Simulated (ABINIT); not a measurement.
HfS2:

```
Hf S
1.0
     3.63966    0.00000    0.00000
    -1.81983    3.15204    0.00000
     0.00000    0.00000    6.05556
Hf S
1 2
Direct
  0.00000 0.00000 0.00000
  0.33333 0.66667 0.23605
  0.66667 0.33333 0.76395
```

The cell is a database's computed one.

Base run:

| Property | Result |
| --- | --- |
| Program | ABINIT 10.8.3 (patched build) |
| Functional | PBEsol |
| Potentials or basis | PseudoDojo NC SR PBEsol v0.4.1 standard |
| Cutoff | 680 eV |
| k mesh | 6 × 6 × 4 |
| Occupations | fermi-dirac, width 0.05 eV |
| Spin | no spin polarisation |

Its results: band gap on the k mesh 1.14 eV, indirect (least direct gap 1.92 eV); largest force 0.050 eV/Å.

Question: The run is repeated on the same cell with these changes: functional from PBEsol to LDA; potentials or basis from PseudoDojo NC SR PBEsol v0.4.1 standard to PseudoDojo NC SR LDA v0.4.1 standard. What comes out?

Answer: Band gap on the k mesh 1.07 eV, indirect (least direct gap 1.84 eV); largest force 0.311 eV/Å.

Caveats: spin-orbit coupling is left out, which moves the levels of the heavy elements.

A k mesh can miss the band edges.

Wall times with 3 atoms in the input: LDA single point, 40 s; PBEsol single point, 40 s. They ran on one thread of Arm Neoverse V1. Launch command: `abinit run.abi > log 2>&1`. This isn't a like-for-like benchmark. The hosts were shared with other jobs.
